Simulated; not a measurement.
Crystal: SiO2 (Cristobalite).

```
Si O
1.0
     4.98200    0.00000    0.00000
     0.00000    4.98200    0.00000
     0.00000    0.00000    6.96300
Si O
4 8
Cartesian
  3.9805 1.0015 5.2222
  3.4925 3.4925 3.4815
  1.0015 3.9805 1.7408
  1.4895 1.4895 0.0000
  0.5155 1.1951 5.7227
  1.2959 3.0065 0.5004
  4.4665 3.7869 2.2412
  3.6861 1.9755 3.9819
  3.0065 1.2959 6.4626
  3.7869 4.4665 4.7218
  1.9755 3.6861 2.9811
  1.1951 0.5155 1.2403
```

```yaml
Program: an electronic-structure code
Task: relaxation of the atoms
Functional: PBE
Potentials_or_basis: built-in PAW
Cutoff: "420 eV (not typed: the program's choice for these potentials)"
k_mesh: 5 × 5 × 3
Occupations: fermi-dirac, width 0.05 eV
Spin: no spin polarisation
```

At the start: volume 14.40 Å³/atom.

Problem. Where does the relaxation end?

Solution. Over 5 steps the energy falls by 8.1 meV/atom; space group P4_12_12 (No. 92, to 0.05 Å).

Step by step:
```tsv
step	energy change (eV)	largest force (eV/Å)
1	0.0000	0.4092
2	-0.0394	0.3318
3	-0.0935	0.1942
4	-0.0965	0.0509
5	-0.0970	0.0058
```

Final structure:
```
CELL_PARAMETERS angstrom
4.98200 0.00000 0.00000
0.00000 4.98200 0.00000
0.00000 0.00000 6.96300
ATOMIC_POSITIONS crystal
Si 0.80390 0.19610 0.75000
Si 0.69610 0.69610 0.50000
Si 0.19610 0.80390 0.25000
Si 0.30390 0.30390 0.00000
O 0.11396 0.23732 0.81627
O 0.26268 0.61396 0.06627
O 0.88604 0.76268 0.31627
O 0.73732 0.38604 0.56627
O 0.61396 0.26268 0.93373
O 0.76268 0.88604 0.68373
O 0.38604 0.73732 0.43373
O 0.23732 0.11396 0.18373
```

Caveat: the pressure holds a Pulay correction of +0.5 GPa for the finite cutoff; the thresholds are loose for stress.

The PBE relaxation behind this (12 atoms in its input) took 17 s on 4 threads of Arm Neoverse V1, with a peak memory of 0.48 GiB. The command was `dft run input.yaml --threads 4 --pin off --max-ram 11264MiB --backend cpu --events-out ev --progress --plain --runs-dir out`. The host was shared, and the program was a development build.
